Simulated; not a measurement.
A run of the program:

input.yaml

```yaml
crystal:
  lattice:
    - [3.38, 0.0, 0.0]
    - [0.0, 3.79, 0.0]
    - [0.0, 0.0, 8.03]
  atoms:
    - { symbol: Ti, position: [0.5, 0.0, 0.878] }
    - { symbol: Ti, position: [0.0, 0.5, 0.122] }
    - { symbol: Cl, position: [0.0, 0.0, 0.68] }
    - { symbol: Cl, position: [0.5, 0.5, 0.32] }
    - { symbol: O, position: [0.0, 0.0, 0.065] }
    - { symbol: O, position: [0.5, 0.5, 0.935] }
hamiltonian:
  xc: r2scan
  pseudopotentials: { kind: paw }
kpoints:
  mp_grid: { grid: [8, 7, 4] }
  band_path:
    path:
      - [[0.0, 0.0, 0.0], [0.5, 0.0, 0.0], [0.5, 0.5, 0.0], [0.0, 0.5, 0.0], [0.0, 0.0, 0.0], [0.0, 0.0, 0.5], [0.5, 0.0, 0.5], [0.5, 0.5, 0.5], [0.0, 0.5, 0.5], [0.0, 0.0, 0.5]]
      - [[0.0, 0.5, 0.0], [0.0, 0.5, 0.5]]
      - [[0.5, 0.0, 0.5], [0.5, 0.0, 0.0]]
      - [[0.5, 0.5, 0.0], [0.5, 0.5, 0.5]]
    npoints: 14
scf:
  occupations: { method: fermi_dirac, width: 0.05 }
  n_extra_bands: 15
output:
  forces: true
  stress: true
  eigenvalues: true
  fatbands: false
```

Potentials or basis: built-in PAW.

The run is started by

```bash
$ dft run input.yaml --threads 2 --pin off --max-ram 5632MiB --backend cpu --events-out ev --progress --plain --runs-dir out
```

Hardware: 2 threads of AMD EPYC (Zen 3) (shared host).

Q: Estimate the wall time of this run.

A: Run time: 48 s on 2 threads of AMD EPYC (Zen 3), on a shared host, peak memory 0.8 GiB. Counts: scf iterations 8, plane waves 2605, k points 60, bands 40.
